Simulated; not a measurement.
Runs of the program on MoS2. The cell holds a slab with vacuum, 3 atoms: a = 3.184 Å, b = 3.184 Å, c = 17.335 Å, α = 90.00°, β = 90.00°, γ = 120.00°.

```csv
level,gap on the mesh (eV),relaxed volume (Å³/atom)
PBE+D4,1.98,(a)
PBE+D3(BJ),1.30,19.14
PBE,1.79,50.75
PBE+D3(BJ)-ATM,1.98,(b)
```

Alike in all rows: task relaxation of cell and atoms; potentials or basis built-in PAW; no spin polarisation; cell relaxed; k mesh 10 × 10 × 2; cutoff (eV) 420; smearing fermi-dirac 0.05 eV.

Question: Estimate the missing entries.

Answer: (a) 49.79; (b) 49.81.

Caveats: the plane-wave basis is chosen anew once the cell has moved, so the energies of steps on either side of that aren't comparable; the volume moved by over 15 % (some runs).

A k mesh can miss the band edges, and the runs leave out spin-orbit coupling on Mo.

Time and hardware: 4 timed runs behind this (inputs of 3 atoms) took 17 s to 2.5 min of wall time each, on 2 threads of Arm Neoverse V1. The hosts were shared, and the program was a development build.
